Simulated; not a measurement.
**Sc2C: the effect of exx share**

Sc2C:

```
Sc C
1.0
     3.33284    0.00000    0.00000
    -1.66642    2.88632    0.00000
     0.00000    0.00000    5.64987
Sc C
2 1
Direct
  0.33333 0.66667 0.28244
  0.66667 0.33333 0.71756
  0.00000 0.00000 0.50000
```

The cell comes from a database or a generator and needn't be the stable form of this composition.

Alike in all runs:

```yaml
Program: an electronic-structure code
Task: single point
Functional: r2SCAN0
Potentials_or_basis: built-in PAW
Cutoff: "500 eV (not typed: the program's choice for these potentials)"
k_mesh: 5 × 5 × 3
Occupations: fermi-dirac, width 0.05 eV
Spin: no spin polarisation
Share_of_exact_exchange: 0.25
```

Question: One run gave: pressure -0.8 GPa; largest force 0.25 eV/Å. Which exx share did it use?
A. 0
B. 0.15
C. 0.25
D. 0.1

Answer: A.

```tsv
exx share	functional	pressure (GPa)	largest force (eV/Å)
0	r2SCAN0 form with a typed share of exact exchange	-0.8	0.25
0.1	r2SCAN0 form with a typed share of exact exchange	-1.2	0.36
0.15	r2SCAN0 form with a typed share of exact exchange	-1.4	0.41
0.25	r2SCAN0	-1.7	0.50
```

Caveats: all runs use coarse meshes; the PAW data sets come from PBE, with cores solved anew for the run's functional, which leaves a small shift of forces and pressure; the thresholds are loose for stress (some runs).

Time and hardware: 4 timed runs behind this (inputs of 3 atoms) needed 1.8 to 30 s of wall time each, on 2 threads of Arm Neoverse V1. Among them: r2SCAN0 single point, 30 s. Launch command: `dft run input.yaml --threads 2 --pin off --max-ram 5632MiB --backend cpu --events-out ev --progress --plain --runs-dir out`. The hosts were shared, so the times are rough. The program was a development build.
